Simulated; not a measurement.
## What DFT gives for TiCd

```
Ti Cd
1.0
     2.93456    0.00000    0.00000
     0.00000    2.93456    0.00000
     0.00000    0.00000    9.04821
Ti Cd
2 2
Cartesian
  0.0000 1.4673 5.5013
  1.4673 0.0000 3.5469
  0.0000 1.4673 1.1763
  1.4673 0.0000 7.8719
```

Single point with PBE, no spin polarisation. Cutoff 420 eV, PAW datasets, 11×11×4 Γ-centred k mesh, fermi-dirac filling (width 0.1 eV).

**Charges.** Bader charges in e: Ti +0.39, Cd -0.34. In the mean Ti gives up most and Cd takes most. There are 2 density maxima away from the nuclei.
**Stress.** The pressure is -1.3 GPa (compression positive), so with the atoms held at these fractions the cell would first shrink.
**Contacts.** Ti–Ti at 2.85 Å: least valence density 0.21 e/Å³ and ELF 0.25 there. Cd–Cd at 2.93 Å: least valence density 0.20 e/Å³ and ELF 0.21 there. Ti–Cd at 3.15 Å: least valence density 0.14 e/Å³ and ELF 0.21 there. These are pseudo-fields; inside the PAW spheres they differ from the all-electron ones.
**Forces.** The largest is on Cd3 (and as large on other atoms): 0.29 eV/Å, components (0.00, 0.00, 0.29). It makes 90° with the line to a nearest neighbour, Cd3 at 2.93 Å.
**Electronic structure.** It is a metal, with about 2.6 states/eV a cell as the mean within 0.25 eV of the Fermi level, mostly Ti d (72 %).

Origin: a database entry at a rescaled volume.

Timing: the run behind this (4 atoms in its input) needed 31 s on one thread (processor not recorded). The program was a development build.
